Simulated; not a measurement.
# InGaAs$_{2}$: strain energy, fitted

InGaAs$_{2}$, P-4m2, a = 4.144 Å, c = 5.904 Å. The structure is a Materials Project entry; whether it is the stable form wasn't checked. The program: PBEsol, PAW, 420 eV, Γ-centred 12×12×10 mesh on 4 atoms, Gaussian smearing 0.10 eV; no spin polarisation. Series: uniaxial strain along c, with a, b and atoms relaxed; x is the strain in per cent. y is the free energy over the unstrained cell, V0 = 25.348 Å³/atom.

| x (%) | y (meV/atom) |
| --- | --- |
| -3.0 | 4.22 |
| -2.0 | 1.91 |
| -1.0 | 0.49 |
| 0.0 | 0.00 |
| 1.0 | 0.47 |
| 2.0 | 1.92 |
| 3.0 | ? |

Task: Fit y = c2 x² + c3 x³ to the other rows, turn c2 into a modulus, and predict the missing energy.

Result: Least squares on the rows shown. y = 0.4766 x² + 0.002239 x³. In eV per unit strain² c2 is 4.766; this is Young's modulus along the axis (E = ½ Y V0 ε²): 2 × 4.766 × 160.2 / (25.348) = 60 GPa. At x = 3.0 the fit asked for gives 4.35 meV/atom. The run gave 4.39 meV/atom, so the fit is 0.04 meV/atom too low, a small miss on the scale of the series.

Wall times with 4 atoms in the input, where recorded: PBEsol single point, 50 s on one thread of Intel Xeon Platinum 8259CL (Skylake/Cascade Lake); PBEsol cell relaxation (6 runs), 2.5 to 2.9 min each on one thread of AMD EPYC 7R43 (Zen 3). This isn't a like-for-like benchmark. The hosts were shared with other jobs. The program was a development build.
